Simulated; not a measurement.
**HfH8S2O12, one structure, two calculations**

Cell: a refined structure from the COD, ions relaxed with PBE at fixed cell.

```cif
data_HfH8S2O12
_symmetry_space_group_name_H-M 'Fddd:1'
_symmetry_Int_Tables_number 70
_cell_length_a 5.4884
_cell_length_b 11.6086
_cell_length_c 25.8710
_cell_angle_alpha 90.000
_cell_angle_beta 90.000
_cell_angle_gamma 90.000
loop_
_atom_site_label
_atom_site_type_symbol
_atom_site_symmetry_multiplicity
_atom_site_Wyckoff_symbol
_atom_site_fract_x
_atom_site_fract_y
_atom_site_fract_z
Hf Hf 8 a 0.2500 0.2500 0.2500
H3 H 32 h 0.5085 0.7689 0.3503
H11 H 32 h 0.4359 0.3785 0.8169
S S 16 g 0.5000 0.5000 0.3069
O23 O 32 h 0.0318 0.3063 0.3159
O31 O 32 h 0.7194 0.4796 0.3391
O39 O 32 h 0.5309 0.6020 0.2724
```

One atom of each set is listed; the run and its k-mesh use a cell of 46 atoms with edges of 14.18, 13.22, 6.42 Å.

First run. The numbers come from a DFT calculation (PBE, plane waves and PAW, scalar-relativistic, 420 eV cutoff, Γ-centred 4×4×4 k-points, Fermi–Dirac smearing 0.02 eV).

```tsv
site	V_zz (10²¹ V/m²)	η
Hf	13.94	0.36
H3	2.94	0.16
H11	3.25	0.14
S	-1.55	0.32
O23	-14.43	0.44
O31	13.61	0.19
O39	14.86	0.17
```

Second run. The same atoms and settings, except that the functional is r2SCAN and the cutoff is 500 eV.

**Question.** What does the second run give?

**Answer.** 

| site | V_zz | η | change of V_zz |
| --- | --- | --- | --- |
| Hf | 14.18 | 0.34 | +0.24 |
| H3 | 2.85 | 0.17 | -0.09 |
| H11 | 3.15 | 0.15 | -0.10 |
| S | -1.61 | 0.36 | -0.06 |
| O23 | -14.70 | 0.45 | -0.27 |
| O31 | 14.07 | 0.18 | +0.46 |
| O39 | 15.27 | 0.18 | +0.41 |

The largest change of V_zz is on O31, from 13.61 to 14.07. In per cent, |V_zz| changes by +2 on Hf, -3 on H, +4 on S, +2 to +3 on O (all sites that start above 0.5).

Without spin–orbit coupling the gradients at and beside Hf can be off by some per cent, at some sites by more. The lattice is static: at room temperature water may turn and average the couplings of its hydrogen. The entry's hydrogen positions were far off; the other atoms hardly move on relaxation.
For the second run: The largest force is 0.7 eV/Å, so the atoms aren't at the calculated equilibrium and relaxing them would move these values.

Time and hardware: of two timed runs behind this (inputs of 46 atoms), the shorter needed 4.8 min of wall time and the longer 13 min, on one thread of Arm Neoverse V2. Launch command: `dft run input.yaml --threads 1 --pin off --max-ram 3072MiB --backend cpu --events-out ev --progress --plain --runs-dir out`. The hosts were shared with other jobs. The program was a development build.
